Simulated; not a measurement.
**ZrO$_{2}$: how the free axis answers a strain**

ZrO$_{2}$, Fm-3m, a = 5.089 Å. This isn't the usual stable structure of the compound. The program: r2SCAN, PAW, 500 eV, Γ-centred 6×6×6 mesh on 6 atoms, Gaussian smearing 0.02 eV; no spin polarisation. Series: biaxial strain in the a-b plane, c and atoms relaxed; x is the strain in per cent. The axes a, b, c are those of the computed cell (3.599, 3.599, 5.089 Å), along [1 1 0], [-1 1 0], [0 0 1] of the cell named above. y is the change of c in per cent of 5.089 Å.

| x (%) | y (%) |
| --- | --- |
| -4.5 | ? |
| -3.0 | 1.22 |
| -1.5 | 0.58 |
| 0.0 | 0.00 |
| 1.5 | -0.52 |
| 3.0 | -0.98 |
| 4.5 | -1.40 |

Q: Fit y = c1 x + c2 x² to the other rows, say what c1 measures, and predict the missing y.

A: Least squares on the rows shown. y = −0.3676 x + 0.01278 x². With no stress along c, c1 = −2C12/C11 = -0.368. At x = -4.5 the fit asked for gives 1.91 %. The run gave 1.90 %, so the fit is 0.01 % too high, a small miss on the scale of the series.

Timing: 14 of the runs behind this (inputs of 6 atoms) took 13 to 94 s of wall time each (median 41 s), on one thread of Arm Neoverse V1 or Intel Xeon at 2.5 GHz (Skylake/Cascade Lake). The hosts were shared, so the times are rough. The program was a development build.
